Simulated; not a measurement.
NiSe (Sederholmite):

```xyz
4
Lattice="3.6613 0.0000 0.0000 -1.8307 3.1708 0.0000 0.0000 0.0000 5.3562" Properties=species:S:1:pos:R:3 pbc="T T T"
Se    1.8307    1.0569    4.0171
Se    0.0000    2.1139    1.3391
Ni    0.0000    0.0000    2.6781
Ni    0.0000    0.0000    0.0000
```

| Quantity | Value |
| --- | --- |
| Program | unnamed code |
| Task | relaxation of cell and atoms |
| Functional | PBE |
| Potentials or basis | built-in PAW |
| Cutoff | 420 eV (not typed: the program's choice for these potentials) |
| k mesh | 8 × 8 × 5 |
| Occupations | fermi-dirac, width 0.05 eV |
| Spin | collinear spin, ferromagnetic start |
| Starting moments | [0.0, 0.0, 1.0, 1.0] μB |

At the start: volume 15.55 Å³/atom.

Problem. How do energy, volume and symmetry change on relaxing?

Solution. It ends after 5 steps and the volume is 15.51 Å³/atom (-0.3 %); space group P6_3/mmc (No. 194, to 0.05 Å); moment 0.00 μB per cell.

Step by step:
| step | energy change (eV) | largest force (eV/Å) | volume (Å³) |
| --- | --- | --- | --- |
| 1 | 0.0000 | 0.0000 | 62.18 |
| 2 | -0.0104 | 0.0000 | 62.13 |
| 3 | -0.0125 | 0.0000 | 61.99 |
| 4 | -0.0125 | 0.0000 | 62.02 |
| 5 | -0.0124 | 0.0000 | 62.02 |

Final structure:
```
CELL_PARAMETERS angstrom
3.69913 0.00000 0.00000
-1.84957 3.20354 0.00000
0.00000 0.00000 5.23373
ATOMIC_POSITIONS crystal
Se 0.66667 0.33333 0.75000
Se 0.33333 0.66667 0.25000
Ni 0.00000 0.00000 0.50000
Ni 0.00000 0.00000 0.00000
```

Caveat: the plane-wave basis is chosen anew once the cell has moved, so the energies of steps on either side of that aren't comparable; the starting moments weren't kept.

Time and hardware: the PBE cell relaxation behind this (4 atoms in its input) took 8.3 s (wall time) on 2 threads of AMD EPYC 9R45 (Zen 5), with a peak memory of 0.49 GiB. The command was `dft run input.yaml --threads 2 --pin off --max-ram 5632MiB --backend cpu --events-out ev --progress --plain --runs-dir out`. The host was shared, so the time is rough. The program was a development build.
